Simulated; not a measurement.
# InCl2 — ³⁵Cl NMR of the central transition

Cell: a computed structure from the Materials Project (it need not be an observed phase), taken as it stands.

```cif
data_InCl2
_symmetry_space_group_name_H-M 'Pnna'
_symmetry_Int_Tables_number 52
_cell_length_a 7.7104
_cell_length_b 9.9209
_cell_length_c 9.9426
_cell_angle_alpha 90.000
_cell_angle_beta 90.000
_cell_angle_gamma 90.000
loop_
_atom_site_label
_atom_site_type_symbol
_atom_site_symmetry_multiplicity
_atom_site_Wyckoff_symbol
_atom_site_fract_x
_atom_site_fract_y
_atom_site_fract_z
In1 In 4 c 0.2500 0.0000 0.1862
In5 In 4 d 0.6883 0.2500 0.2500
Cl9 Cl 8 e 0.0006 0.0474 0.3194
Cl17 Cl 8 e 0.3400 0.1865 0.0522
```

One atom of each set is listed.

Method: Kohn–Sham DFT, PBE, plane waves and PAW, scalar-relativistic, 420 eV cutoff, Γ-centred 5×4×4 k-points, Fermi–Dirac smearing 0.05 eV.

³⁵Cl has I = 3/2 and Q = -81.12 mb (Pyykkö 2018); at 23.5 T its Larmor frequency is ν₀ = 98.1 MHz. Only the quadrupole interaction is simulated: positions count from each site's isotropic chemical shift, and shift anisotropy, dipolar and J coupling are left out.

Q: Give C_Q, η, the quadrupolar product P_Q = |C_Q|(1 + η²/3)^½, the second-order isotropic shift and the breadth of the pattern (static powder) for each Cl site.

A: 

| site | first shell | C_Q (MHz) | η | P_Q (MHz) | δ_QIS (ppm) | breadth (kHz) |
| --- | --- | --- | --- | --- | --- | --- |
| Cl9 | 1 In at 2.38 Å; also 1 In at 3.21 Å | -33.8 | 0.10 | 33.9 | -2976 | 1647 |
| Cl17 | 1 In at 2.38 Å; also 1 In at 3.29 Å | -32.4 | 0.27 | 32.7 | -2783 | 1719 |

δ_QIS = −(ν_Q²/30ν₀²)[I(I+1) − 3/4](1 + η²/3) × 10⁶ ppm with ν_Q = 3|C_Q|/[2I(2I−1)]; it falls as 1/B₀² in ppm, and the breadth as 1/B₀ in kHz.

At Cl9 and Cl17 V_zz points along its bond to In (within 4°) in each case.

With ν_Q/ν₀ up to 0.17, terms beyond second order are no longer negligible.

Without spin–orbit coupling (the program notes it for In) the gradients can shift by some per cent, and by up to a factor of two, as the program warns.

Hardware: 2 threads of Arm Neoverse V2 (aarch64; 8 cores open to the job, memory cap 5.0 GiB, no GPU), a shared host with a load of 0.3 a core. Wall time 2 min, CPU time 4 min, peak memory 2.6 GiB.
